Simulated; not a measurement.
# Mg3Si2H4O9 — 25Mg NMR of the central transition

Cell: a computed structure from the Materials Project (it need not be an observed phase).

```cif
data_Mg3Si2H4O9
_symmetry_space_group_name_H-M 'P31m'
_symmetry_Int_Tables_number 157
_cell_length_a 5.3714
_cell_length_b 5.3714
_cell_length_c 7.3776
_cell_angle_alpha 90.000
_cell_angle_beta 90.000
_cell_angle_gamma 120.000
loop_
_atom_site_label
_atom_site_type_symbol
_atom_site_symmetry_multiplicity
_atom_site_Wyckoff_symbol
_atom_site_fract_x
_atom_site_fract_y
_atom_site_fract_z
Mg Mg 3 c 0.3314 0.0000 0.4588
Si Si 2 b 0.3333 0.6667 0.0772
H6 H 1 a 0.0000 0.0000 0.1770
H7 H 3 c 0.3495 0.3495 0.7228
O10 O 1 a 0.0000 0.0000 0.3081
O11 O 2 b 0.3333 0.6667 0.2954
O13 O 3 c 0.5114 0.0000 0.9941
O16 O 3 c 0.6646 0.0000 0.5915
```

One atom of each set is listed.

All values are calculated (DFT, PBE, plane waves and PAW, scalar-relativistic, 420 eV cutoff, Γ-centred 5×5×3 k-points, Fermi–Dirac smearing 0.02 eV), not measured.

25Mg has I = 5/2 and Q = 199.4 mb (Pyykkö 2018); at 7.05 T its Larmor frequency is ν₀ = 18.4 MHz. Only the quadrupole interaction is simulated: positions count from each site's isotropic chemical shift, and J coupling is left out, as are shift anisotropy and dipolar coupling, which fast spinning averages.

Simulated pattern of one Mg site (fast magic-angle spinning, Gaussian broadening 0.6 kHz):

(offset (kHz), height): (-11.24, 0), (-10.93, 1), (-10.63, 4), (-10.32, 8), (-10.02, 13), (-9.71, 18), (-9.41, 20), (-9.10, 20), (-8.80, 21), (-8.49, 22), (-8.19, 23), (-7.88, 24), (-7.58, 25), (-7.27, 27), (-6.97, 29), (-6.66, 31), (-6.36, 36), (-6.05, 51), (-5.75, 79), (-5.44, 99), (-5.14, 100), (-4.83, 97), (-4.53, 89), (-4.22, 74), (-3.92, 62), (-3.61, 55), (-3.30, 50), (-3.00, 46), (-2.69, 43), (-2.39, 40), (-2.08, 38), (-1.78, 36), (-1.47, 34), (-1.17, 33), (-0.86, 32), (-0.56, 30), (-0.25, 24), (0.05, 11), (0.36, 2), (0.66, 0)

Task: Which |C_Q| and η does the pattern imply?

Result: The pattern spans 10.6 kHz before broadening and its centre of gravity is at -4.71 kHz, which fixes P_Q; the places of the horns and steps fix η. That gives P_Q = 3.80 MHz, |C_Q| = 3.41 MHz and η = 0.86. The sign of C_Q can't be read from the pattern.

Cost: the run behind this (18 atoms in its input) took 22 s (wall time) on one thread of Arm Neoverse V1. Launch command: `dft run input.yaml --threads 1 --pin off --max-ram 2560MiB --backend cpu --events-out ev --progress --plain --runs-dir out`. The host was shared with other jobs. The program was a development build.
